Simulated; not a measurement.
La3AlN:

```
La Al N
1.0
     5.09752    0.00000    0.00000
     0.00000    5.09752    0.00000
     0.00000    0.00000    5.09752
La Al N
3 1 1
Direct
  0.50000 0.00000 0.50000
  0.00000 0.50000 0.50000
  0.50000 0.50000 0.00000
  0.00000 0.00000 0.00000
  0.50000 0.50000 0.50000
```

The cell comes from a database or a generator and needn't be the stable form of this composition.

| Quantity | Value |
| --- | --- |
| Program | unnamed code |
| Task | relaxation of cell and atoms |
| Functional | PBE |
| Dispersion | D3(BJ) |
| Potentials or basis | built-in PAW |
| Cutoff | 420 eV (not typed: the program's choice for these potentials) |
| k mesh | 5 × 5 × 5 |
| Occupations | fermi-dirac, width 0.05 eV |
| Spin | no spin polarisation |

At the start: volume 26.49 Å³/atom.

Task: How do energy, volume and symmetry change on relaxing?

Result: It ends after 4 steps and the volume is 25.66 Å³/atom (-3.1 %); space group Pm-3m (No. 221, to 0.05 Å).

The path:
| step | energy change (eV) | largest force (eV/Å) | volume (Å³) |
| --- | --- | --- | --- |
| 1 | 0.0000 | 0.0000 | 132.46 |
| 2 | -0.0296 | 0.0000 | 128.49 |
| 3 | -0.0298 | 0.0000 | 128.31 |
| 4 | -0.0281 | 0.0000 | 128.31 |

Final structure:
```
La Al N
1.0
     5.04371    0.00000    0.00000
     0.00000    5.04371    0.00000
     0.00000    0.00000    5.04371
La Al N
3 1 1
Direct
  0.50000 0.00000 0.50000
  0.00000 0.50000 0.50000
  0.50000 0.50000 0.00000
  0.00000 0.00000 0.00000
  0.50000 0.50000 0.50000
```

Caveat: the plane-wave basis is chosen anew once the cell has moved, so the energies of steps on either side of that aren't comparable; pairwise dispersion overbinds metals, which lowers pressure and volume.

Time and hardware: the PBE+D3(BJ) cell relaxation behind this (5 atoms in its input) needed 16 s (wall time) on 2 threads of AMD EPYC 7571, with a peak memory of 0.48 GiB. Command: `dft run input.yaml --threads 2 --pin off --max-ram 5632MiB --backend cpu --events-out ev --progress --plain --runs-dir out`. The host was shared, and the program was a development build.
